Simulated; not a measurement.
**Stress against strain in TaC**

```xyz
2
Lattice="0.0000 2.2270 2.2270 2.2270 0.0000 2.2270 2.2270 2.2270 0.0000" Properties=species:S:1:pos:R:3 pbc="T T T"
Ta    0.0000    0.0000    0.0000
C     2.2270    2.2270    2.2270
```

Atoms are numbered in the order listed.

The conventional cell has a = 4.454 Å, b = 4.454 Å, c = 4.454 Å, α = 90.00°, β = 90.00°, γ = 90.00°. Ta (atom 1) has 6 C at 2.23 Å as nearest neighbours. C (atom 2) is surrounded by 6 Ta at 2.23 Å.

The cell comes from COD entry 9008731, which wasn't checked; take it as a given geometry.

Spin polarisation is left out, and whether a magnetic state lies lower isn't shown here.

Spin–orbit coupling is left out, though it moves levels of the heavy atoms by tenths of an eV or more.

Computed with DFT, PBEsol, all-electron LAPW, scalar-relativistic.

The runs use a Γ-centred 13×13×13 k mesh, Fermi–Dirac smearing of 0.08 eV, basis error target 0.25 meV/atom, no spin polarisation.

The strain is applied along the Cartesian axes of the cell as listed (the other components stay zero). Fractional coordinates are held (clamped ions).

σ is the change of stress from the unstrained cell, whose pressure is -3.38 GPa (positive in compression); in σ tension is positive, so slopes are stress–strain coefficients at that pressure. In a metal the k mesh adds noise.

Only quantities that a quadratic follows smoothly over the whole series are listed; rougher ones are left out.

```csv
εzz,σzz (GPa),σxx (GPa)
-0.0300,-27.08,-3.47
-0.0200,-17.20,-2.21
-0.0100,-8.17,-1.06
0.0000,0.00,0.00
0.0200,13.85,1.98
0.0300,19.53,2.97
```

Q: Fit the series and read off the stiffness at zero strain.

A: Least-squares fits y = p0 + p1 x + p2 x² to the rows give σzz (GPa): p1 = 777, p2 = -4200; σxx (GPa): p1 = 106, p2 = -290. So C11 = 777 GPa and C12 = 106 GPa, which gives B = (C11 + 2 C12)/3 = 330 GPa.

Q: One run, at εzz = 0.0100, is withheld. Predict its row.

A: The fits give 7.35, 1.05; the run gave 7.34, 1.00.

Timing: 7 timed runs behind this (inputs of 2 atoms) took 25 to 68 s of wall time each (median 60 s), on one thread of Arm Neoverse V2 or Intel Xeon Platinum 8488C (Sapphire Rapids). Launch command: `dft run input.yaml --threads 1 --pin off --max-ram 3072MiB --backend cpu --events-out ev --progress --plain --runs-dir out`. The hosts were shared, and the program was a development build.
